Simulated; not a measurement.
# Ba3PbO (P1): convergence with ecutrho ratio

Aim: find how far ecutrho ratio must go before the results for Ba3PbO settle, at r2SCAN. This setting moves, with any that are tied to it; all else stays.

Everything below comes from runs of the program. Logs are shortened: lines on timing, memory, paths and dates and some standing lists are left out, and cuts for length are marked.

## Step 1: The cell of the first run

The typed cell holds 5 atoms: a = 5.459 Å, b = 5.459 Å, c = 5.459 Å, α = 90.00°, β = 90.00°, γ = 90.00°.

The cell isn't the ideal one: atoms moved at random, drawn with an rms of 0.05 Å.

## Step 2: With ecutrho ratio 4

input.yaml reads:

```yaml
crystal:
  lattice:
    - [5.459, 0.0, 0.0]
    - [0.0, 5.459, 0.0]
    - [0.0, 0.0, 5.459]
  atoms:
    - { symbol: Pb, position: [-0.003274, -0.00254, -0.000565] }
    - { symbol: Ba, position: [0.498559, 0.494359, 0.00832] }
    - { symbol: Ba, position: [0.506318, -0.002963, 0.507047] }
    - { symbol: Ba, position: [0.002299, 0.503838, 0.500737] }
    - { symbol: O, position: [0.502452, 0.500594, 0.49975] }
hamiltonian:
  xc: r2scan
  pseudopotentials: { kind: paw }
kpoints:
  mp_grid: { grid: [4, 4, 4] }
scf:
  occupations: { method: fermi_dirac, width: 0.1 }
output:
  forces: true
  stress: true
  eigenvalues: true
basis:
  ecutrho_ratio: 4
```

Potentials or basis: built-in PAW.

Command:

```bash
$ dft run input.yaml --threads 2 --pin off --max-ram 5632MiB --backend cpu --events-out ev --progress --plain --runs-dir out
```

Run time: 27 s. Hardware: 2 threads of Arm Neoverse V2, shared host; peak memory 0.68 GiB.

What came out:

```yaml
Free_energy: -30388.2218 eV
Pressure: 0.6 GPa
Largest_force: 0.117 eV/Å
Band_gap_on_the_k_mesh: none (metal or under the smearing width)
```

## Step 3: With ecutrho ratio 5

input.yaml: that of step 2 with these lines changed.

```diff
@@ -23,2 +23,2 @@
 basis:
-  ecutrho_ratio: 4
+  ecutrho_ratio: 5
```

Potentials or basis: built-in PAW.

Command:

```bash
$ dft run input.yaml --threads 2 --pin off --max-ram 5632MiB --backend cpu --events-out ev --progress --plain --runs-dir out
```

It took 24 s on 2 threads of Arm Neoverse V2, shared host; peak memory 0.82 GiB.

What came out:

```yaml
Free_energy: -30388.2218 eV
Pressure: 0.6 GPa
Largest_force: 0.117 eV/Å
Band_gap_on_the_k_mesh: none (metal or under the smearing width)
```

## Step 4: With ecutrho ratio 6

input.yaml: that of step 3 with these lines changed.

```diff
@@ -23,2 +23,2 @@
 basis:
-  ecutrho_ratio: 5
+  ecutrho_ratio: 6
```

Command:

```bash
$ dft run input.yaml --threads 2 --pin off --max-ram 5632MiB --backend cpu --events-out ev --progress --plain --runs-dir out
```

Wall time 25 s (2 threads of Arm Neoverse V2, shared host); peak memory 0.98 GiB.

Results:

```yaml
Free_energy: -30388.2218 eV
Pressure: 0.6 GPa
Largest_force: 0.117 eV/Å
Band_gap_on_the_k_mesh: none (metal or under the smearing width)
```

## Step 5: With ecutrho ratio 8

input.yaml: that of step 4 with these lines changed.

```diff
@@ -23,2 +23,2 @@
 basis:
-  ecutrho_ratio: 6
+  ecutrho_ratio: 8
```

Command:

```bash
$ dft run input.yaml --threads 2 --pin off --max-ram 5632MiB --backend cpu --events-out ev --progress --plain --runs-dir out
```

It took 29 s on 2 threads of Arm Neoverse V2, shared host; peak memory 1.4 GiB.

Results (log left out):

| Item | Value |
| --- | --- |
| Free energy | -30388.2218 eV |
| Pressure | 0.6 GPa |
| Largest force | 0.117 eV/Å |
| Band gap on the k mesh | none (metal or under the smearing width) |

## Step 6: With ecutrho ratio 10

input.yaml: that of step 5 with these lines changed.

```diff
@@ -23,2 +23,2 @@
 basis:
-  ecutrho_ratio: 8
+  ecutrho_ratio: 10
```

Potentials or basis: built-in PAW.

Command:

```bash
$ dft run input.yaml --threads 2 --pin off --max-ram 5632MiB --backend cpu --events-out ev --progress --plain --runs-dir out
```

Wall time 31 s (2 threads of Arm Neoverse V2, shared host); peak memory 1.6 GiB.

The run converged. Its results:

| Item | Value |
| --- | --- |
| Free energy | -30388.2218 eV |
| Pressure | 0.6 GPa |
| Largest force | 0.117 eV/Å |
| Band gap on the k mesh | none (metal or under the smearing width) |

## Step 7: With ecutrho ratio 12

input.yaml: that of step 6 with these lines changed.

```diff
@@ -23,2 +23,2 @@
 basis:
-  ecutrho_ratio: 10
+  ecutrho_ratio: 12
```

Potentials or basis: built-in PAW.

Command:

```bash
$ dft run input.yaml --threads 2 --pin off --max-ram 5632MiB --backend cpu --events-out ev --progress --plain --runs-dir out
```

Log:

```text
Warning: RAYON_NUM_THREADS=2 ignored (pool sized by the plan → 2); use --threads N
Engine: dft, aarch64-unknown-linux-gnu
Pseudopotentials: kind: paw
Pseudopotential: Pb, paw, valence charge 14, recommended cutoff 500 eV (meta_gga), Pb.paw
Pseudopotential: Ba, paw, valence charge 10, recommended cutoff 500 eV (meta_gga), Ba.paw
Pseudopotential: O, paw, valence charge 6, recommended cutoff 500 eV (meta_gga), O.paw
Functional definition: r2SCAN
  parameter k0 = 0.174
  parameter k1 = 0.065
  parameter a1 = 4.9479
  exchange = r2scan_x(k0 = k0, k1 = k1, a1 = a1)
  correlation = r2scan_c
Crystal: 5 atoms, lattice volume = 162.682 Å³
Basis set: ecut = 500 eV, 4139 PW (Γ), exchange–correlation on 288×288×288 points (64 copies of the dense FFT grid, shifted against one another)
Bands: 30, of which v1, the nominal top of the filled ones, is band 25 counted from 1 (24 counted from 0)
Symmetry: 1 space group operations
Space group: P1 (ITA 1), of the structure as read, at distance tolerance 5.5e-5 Å
k-points: 36 of 64 (time reversal used)
Non-local potential: Pb, projectors of the file, l = 0: 2, l = 1: 2, l = 2: 2, l = 3: 2
Non-local potential: Ba, projectors of the file, l = 0: 3, l = 1: 2, l = 2: 2, l = 3: 2
Non-local potential: O, projectors of the file, l = 0: 2, l = 1: 2, l = 2: 1
PAW form: soft (Blöchl's): semilocal exchange-correlation on the pseudo side does not see the compensation charge
PAW frozen core: Pb, regenerated for the run's functional (the file was generated under x = pbe(κ = 0.804, μ = 0.2195149727645171), c = pbe(β = 0.06672455060314922))
PAW frozen core: Ba, regenerated for the run's functional (the file was generated under x = pbe(κ = 0.804, μ = 0.2195149727645171), c = pbe(β = 0.06672455060314922))
PAW frozen core: O, regenerated for the run's functional (the file was generated under x = pbe(κ = 0.804, μ = 0.2195149727645171), c = pbe(β = 0.06672455060314922))
PAW one-centre angular grid: Pb, 590 points (default); XC on 160 Gauss nodes
PAW one-centre angular grid: Ba, 302 points (default); XC on 160 Gauss nodes
PAW one-centre angular grid: O, 302 points (default); XC on 160 Gauss nodes
Initial density: superposition of atomic densities (neutral atoms: chi_scale 0, normalization atom), corrected by the library's trained network
Initial wavefunctions: pseudopotential atomic-orbital guess
Functional: x = r2scan, c = r2scan; τ floored in thin density (d = 2e-4 eV/Å³)
SCF iter   1: F=—  HF=-30388.041652 eV  |F-HF|=—  |Δ(HF+E_count)|=         —  Δρ=7.72e-3  dr2=2.21e-1  dr2_τ=6.57e-2  ethr=1.77e-3  ⟨swp⟩=10.1  Hψ=14190  notcnv=0
automatic band count: the SCF goes on with 35 bands, as 30 were too few: the levels above may hold too much charge
preconditioner: auto → Resta (q_TF=auto, 2.241 Å⁻¹)  ε∞=2.8  [insulator: Δε(μ)=0.262 eV  Ē_g=13.930 eV  σ=0.100 eV  W_gap=0.56  n_scr=26 (ndim 8)  ℏωp=18.9 eV  f_vac=0.000  D(μ)=0.42/eV (n_scr^D=0)  ε∞_Penn≈2.8]
SCF iter   2: F=—  HF=-30388.226181 eV  |F-HF|=—  |Δ(HF+E_count)|=   1.85e-1  Δρ=3.58e-3  dr2=3.03e-2  dr2_τ=3.14e-3  ethr=4.42e-4  ⟨swp⟩=3.0  Hψ=2870  notcnv=0  defer=30
SCF iter   3: F=—  HF=-30388.222102 eV  |F-HF|=—  |Δ(HF+E_count)|=   4.08e-3  Δρ=1.56e-3  dr2=4.95e-3  dr2_τ=8.26e-4  ethr=6.06e-5  ⟨swp⟩=2.4  Hψ=2400  notcnv=0  defer=30
SCF iter   4: F=—  HF=-30388.221700 eV  |F-HF|=—  |Δ(HF+E_count)|=   4.02e-4  Δρ=7.27e-4  dr2=6.01e-4  dr2_τ=8.66e-5  ethr=9.91e-6  ⟨swp⟩=2.0  Hψ=1949  notcnv=0  defer=30
SCF iter   5: F=—  HF=-30388.221829 eV  |F-HF|=—  |Δ(HF+E_count)|=   1.29e-4  Δρ=1.88e-4  dr2=6.59e-5  dr2_τ=2.86e-6  ethr=1.20e-6  ⟨swp⟩=2.0  Hψ=1994  notcnv=0  defer=30
SCF iter   6: F=—  HF=-30388.221795 eV  |F-HF|=—  |Δ(HF+E_count)|=   3.44e-5  Δρ=2.19e-5  dr2=7.65e-7  dr2_τ=6.49e-8  ethr=1.32e-7  ⟨swp⟩=3.0  Hψ=2162  notcnv=0  defer=30
SCF iter   7: F=-30388.221795 eV  HF=-30388.221795 eV  |F-HF|=4.18e-10  |Δ(HF+E_count)|=   7.61e-7  Δρ=4.83e-6  dr2=4.30e-8  dr2_τ=2.77e-9  ethr=2.00e-10  ⟨swp⟩=11.4  Hψ=7238  notcnv=0
SCF 1 converged in 7 iterations: F = -30388.221795 eV  dr2 = 4.30e-8
SCF converged after 7 iterations
Free energy (F): -30388.221795 eV
Harris-Foulkes:  -30388.221795 eV  (|F-HF|=4.18e-10)
Internal energy: -30388.202458 eV  (E = F + TS)
E sigma→0 (E₀):  -30388.212127 eV
Entropy (-TS):   -0.019337 eV (-3.867 meV/atom)
Fermi energy:    9.772679 eV
--- Per-component energies (eV) ---
  E_band       = -197.072373
  E_kinetic    = 975.693787
  E_local      = -2418.993176  (includes V_loc(G=0)·N_el)
  E_nonlocal   = 565.074241
  E_hartree    = 915.769756
  E_xc         = -753.676569
  E_vxc        = -695.152372  (∫ρ·V_xc dr)
  E_paw        = -26353.282431  (= ΣΔE_a)
  E_vpaw       = -494.567515  (= ΣTr[D̂ρ^β])
  E_aug_tail   = -0.000006  (compensation charges beyond the density's cutoff)
  E_vtau       = 39.328719  (kinetic-family band-sum trace: ∫τ·v_τ [+ j·A + Jᵃ·Aᵃ] dr)
  E_ewald      = -3319.932869
  E_core_change = 1.144809  (= ΣΔE_core)
  E_smearing   = -0.019337  (= −TS)
  E_closure    = -0.000000  (closes the sum)
  Σ components = -30388.221795   (vs F -30388.221795, Δ=0.00e0)
--- Forces (eV/Å), atoms counted from 1 ---
  atom   1  Pb     0.03876935     0.01098670     0.02895638
  atom   2  Ba     0.00738913     0.00478926    -0.11639667
  atom   3  Ba    -0.03354383     0.04883666     0.00697816
  atom   4  Ba    -0.00312584    -0.04427135     0.04013114
  atom   5  O     -0.00947075    -0.02033170     0.04034549
  max |Σ_I F_I| component: 1.81e-5 eV/Å
--- Stress (GPa, compression-positive) ---
        0.635590      -0.009499       0.015397
       -0.009499       0.617021       0.007863
        0.015397       0.007863       0.656192
  P = ⅓ Tr σ = 0.6363 GPa (6.363 kbar)
--- Band table (eV; the first three rows and the last of 36) ---
  k-point 0: bands = ["-19.8990", "-19.6281", "-19.6264", "-9.4368", "-6.6967", "-6.6965", "-6.6962", "-6.6854", "-6.6853", "-5.2550", "-5.2522", "-5.2492", "-4.4889", "-4.4879", "-4.4872", "-4.1543", "-4.1525", "-4.1517", "1.4319", "6.5497", "6.5533", "6.5553", "9.5904", "9.6155", "9.8736", "9.8827", "9.9037", "10.0228", "10.0357", "10.0448", "11.2249", "13.1697", "13.3645", "13.3675", "13.3707"]
  k-point 1: bands = ["-19.8646", "-19.6592", "-19.6273", "-9.5468", "-6.7055", "-6.7053", "-6.6962", "-6.6912", "-6.6832", "-5.1661", "-5.1627", "-5.0128", "-4.5304", "-4.5258", "-4.4943", "-4.2119", "-4.2080", "-4.1656", "1.6402", "5.9035", "6.5032", "6.5048", "8.1708", "9.2136", "9.2157", "10.0659", "10.1522", "10.6279", "11.0611", "11.0638", "12.6240", "12.7445", "13.5647", "14.0728", "14.0746"]
  k-point 2: bands = ["-19.8112", "-19.7107", "-19.6268", "-9.6480", "-6.7140", "-6.7139", "-6.6971", "-6.6961", "-6.6810", "-5.0425", "-5.0383", "-4.8100", "-4.6168", "-4.6121", "-4.5054", "-4.2535", "-4.2492", "-4.1431", "1.8647", "5.3272", "6.4617", "6.4631", "7.3752", "8.9030", "8.9046", "10.2892", "11.0260", "11.9387", "12.0267", "12.1095", "12.6695", "12.6781", "12.8606", "12.8704", "13.4241"]
  k-point 35: bands = ["-19.7116", "-19.7097", "-19.7081", "-10.0751", "-6.6957", "-6.6956", "-6.6953", "-6.6794", "-6.6793", "-5.1062", "-5.1044", "-5.1034", "-4.2183", "-4.1346", "-4.1335", "-4.1328", "-4.0997", "-4.0991", "1.6209", "5.0142", "5.0159", "5.0193", "9.3443", "9.3476", "9.3481", "10.8064", "10.8085", "10.8127", "12.0172", "12.0212", "12.0222", "12.1040", "14.0865", "14.0875", "15.2744"]
```

It took 36 s on 2 threads of Arm Neoverse V2, shared host; peak memory 2.2 GiB.

What came out:

* Free energy: -30388.2218 eV
* Pressure: 0.6 GPa
* Largest force: 0.117 eV/Å
* Band gap on the k mesh: none (metal or under the smearing width)

## Step 8: Summary

| ecutrho ratio | energy less the tightest run, at zero smearing (meV/atom) | SCF cycles | CPU time (s) | peak memory (GiB) |
| --- | --- | --- | --- | --- |
| 4 | 0.00 | 7 | 54 | 0.68 |
| 5 | 0.00 | 7 | 47 | 0.82 |
| 6 | 0.00 | 7 | 50 | 0.98 |
| 8 | 0.00 | 7 | 57 | 1.4 |
| 10 | 0.00 | 7 | 61 | 1.6 |
| 12 | 0.00 | 7 | 72 | 2.2 |

Against the tightest run, the energy stays within 1 meV/atom from 4 on. The tightest run that finished is the yardstick and may itself not be fully converged.

Caveats: the PAW data sets come from PBE, with cores solved anew for the run's functional, which leaves a small shift of forces and pressure.
